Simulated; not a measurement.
# Ti₂Pd: stiffness from a series of strains

```
CELL_PARAMETERS angstrom
-1.54500 1.54500 5.02700
1.54500 -1.54500 5.02700
1.54500 1.54500 -5.02700
ATOMIC_POSITIONS crystal
Ti 0.34000 0.34000 0.00000
Ti 0.66000 0.66000 0.00000
Pd 0.00000 0.00000 0.00000
```

Atoms are numbered in the order listed.

The conventional cell has a = 3.090 Å, b = 3.090 Å, c = 10.054 Å, α = 90.00°, β = 90.00°, γ = 90.00°. Ti (atom 1) is surrounded by 4 Pd at 2.71 Å and 8 Ti at 2.84 to 3.09 Å. Around Pd (atom 3) lie 8 Ti at 2.71 Å and 4 Pd at 3.09 Å.

The cell comes from COD entry 1522585, which wasn't checked; take it as a given geometry.

Spin polarisation is left out, and whether a magnetic state lies lower isn't shown here.

Theory: DFT, PBEsol, all-electron LAPW, scalar-relativistic.

Numerical set-up: a Γ-centred 16×16×16 k mesh, Fermi–Dirac smearing of 0.05 eV, basis error target 0.5 meV/atom, no spin polarisation.

The strain is applied along the Cartesian axes of the cell as listed (the other components stay zero). Fractional coordinates are held (clamped ions).

σ is the change of stress from the unstrained cell, whose pressure is -3.44 GPa (positive in compression); in σ tension is positive, so slopes are stress–strain coefficients at that pressure. In a metal the k mesh adds noise.

Only quantities that a quadratic follows smoothly over the whole series are listed; rougher ones are left out.

```csv
εzz,σzz (GPa),σxx (GPa)
-0.0200,-3.49,-2.52
0.0000,0.00,0.00
0.0100,1.53,1.20
0.0200,2.93,2.36
```

Fit the series and read off the stiffness at zero strain.

Least-squares fits y = p0 + p1 x + p2 x² to the rows give σzz (GPa): p1 = 160, p2 = -700; σxx (GPa): p1 = 122, p2 = -200. So C33 = 160 GPa and C13 = 122 GPa, for these axes.

One run, at εzz = -0.0100, is withheld. Predict its row.

The fits give -1.68, -1.24; the run gave -1.67, -1.24.

Cost: 5 timed runs behind this (inputs of 3 atoms) took 3.8 to 5.2 min of wall time each (median 4.1 min), on one thread of Arm Neoverse V2 or Intel Xeon Platinum 8259CL (Skylake/Cascade Lake). Launch command: `dft run input.yaml --threads 1 --pin off --max-ram 4096MiB --backend cpu --events-out ev --progress --plain --runs-dir out`. The hosts were shared, and the program was a development build.
